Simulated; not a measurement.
LaSbO₄: Sb-121 nuclear quadrupole resonance

Cell: a Materials Project structure (computed, not necessarily an observed phase), taken as it stands.

Space group P2_1/c (No. 14); a = 5.4106, b = 5.0861, c = 13.6232 Å, β = 109.26°.

```
site  Wyckoff  site symmetry       x       y       z
  La       4e              1  0.3452  0.8033  0.3363
  Sb       4e              1  0.0817  0.7515  0.0694
  O9       4e              1  0.2438  0.4361  0.0266
 O13       4e              1  0.0083  0.6025  0.1874
 O17       4e              1  0.8641  0.0720  0.0559
 O21       4e              1  0.4138  0.8762  0.1665
```

One atom of each set is listed.

Computed with an electronic-structure code: DFT, r2SCAN, plane waves and PAW, scalar-relativistic, 500 eV cutoff, Γ-centred 5×5×2 k-points, Fermi–Dirac smearing 0.02 eV.

Sb-121: I = 5/2, Q = -543.0 mb (year-2017 value). Static lattice, zero field.

**Question.** Predict the zero-field Sb-121 lines of each site.

**Answer.** For I = 5/2 and η = 0 the lines are 3|C_Q|/20 and twice that; η pulls their ratio below 2. At large η the states mix, and weaker lines appear at sums of the main ones; lines under 5 % of the strongest are left out.

```tsv
site	atoms	V_zz (10²¹ V/m²)	C_Q (MHz)	η	line frequencies (MHz)
Sb	4	3.78	-49.7	0.84	11.8, 13.5, 25.3
```

**Question.** And for 123Sb (I = 7/2, Q = -692.0 mb) on Sb?

**Answer.** C_Q scales with Q to -63.3 MHz, with lines at 8.28, 10.6, 12.6 MHz.

Without spin–orbit coupling (the program notes it for Sb) the gradients can shift by some per cent, and by up to a factor of two, as the program warns. With these PAW files V_zz is typically within 2 to 3 % of all-electron values, but misses above 10 % occur on Sb.

The run took 5.2 min of wall time (4.3 min of CPU time) and 1.7 GiB at its peak, on 1 thread of Intel Xeon Processor @ 2.50GHz (Skylake/Cascade Lake) (x86_64; 62 cores open to the job, memory cap 3.0 GiB, no GPU), a shared host with a load of 0.9 a core.
